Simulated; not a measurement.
ThSb in the rocksalt structure

**What was measured.** A cell as deposited of cubic ThSb (space group Fm-3m), temperature not stated, from the Crystallography Open Database (1963), has a = 6.318 Å and 31.52 Å³/atom.

Computed with an electronic-structure code (plane waves, PAW, 420 eV cutoff): PBE, scalar-relativistic, no spin polarisation, Γ-centred 10×10×10 mesh, 0.05 eV Gaussian smearing. The datasets are the program's generated set soft_2.

```
CELL_PARAMETERS angstrom
0.00000 3.18476 3.18476
3.18476 0.00000 3.18476
3.18476 3.18476 0.00000
ATOMIC_POSITIONS crystal
Th 0.50000 0.50000 0.50000
Sb 0.00000 0.00000 0.00000
```

The start was a prototype's sites filled with these elements; the Crystallography Open Database holds the compound in this structure.

The cell above was scaled in volume, its shape and atoms being fixed by the lattice's symmetry. Energies are counted from the cell above.

Cell and atoms are those of this level's equilibrium.

| V (Å³/atom) | ΔE (meV/atom) | P (GPa) |
| --- | --- | --- |
| 30.53 | 26.8 | 5.1 |
| 31.01 | 13.8 | 3.6 |
| 31.66 | 3.3 | 1.7 |
| 32.30 | 0.0 | 0.0 |
| 32.95 | 3.1 | -1.5 |
| 33.59 | 12.0 | -2.9 |
| 34.56 | 34.8 | -4.6 |
| 35.53 | ? | ? |

Problem. Fill in the withheld row.

Solution. ΔE (meV/atom): 67.4, P (GPa): -6.1.

Problem. What do the points give for the equilibrium volume, the bulk modulus and its pressure derivative (third-order Birch–Murnaghan)?

Solution. V0 = 32.30 Å³/atom, B0 = 79 GPa, B0′ = 4.5.

B0·V0 = 79.4 GPa × 32.30 Å³ = 16.01 eV/atom sets the scale: near the minimum ΔE ≈ ½ B0 V0 x², with x = V/V0 − 1, and a pressure of 0.8 GPa squeezes the volume by about 1 %. At the ends of the curve: x = −5.5 % predicts 24.2 meV/atom and the run gives 26.8; x = +10.0 % predicts 80.2 meV/atom and the run gives 67.4. The curve is steeper than the parabola on the compressed side and flatter on the expanded side: the bulk modulus rises with pressure.

**Against experiment.** PBE gives 6.370 Å and 32.30 Å³/atom, +2.5 % in volume (+0.8 % in length) from the database's cell. PBE usually overestimates volumes by a few per cent. Spin–orbit coupling, left out, also moves the volume of such heavy elements' compounds.

Scalar-relativistic only: spin–orbit splittings of the heavy atoms' levels are missing. The cell is a metal with an odd number of electrons, and spin polarisation wasn't tried.

Cost: 8 of the runs behind this (PBE single point; inputs of 2 atoms) took 1.4 to 10 s of wall time each (median 1.5 s), on 2 threads (processor not recorded). The program was a development build.
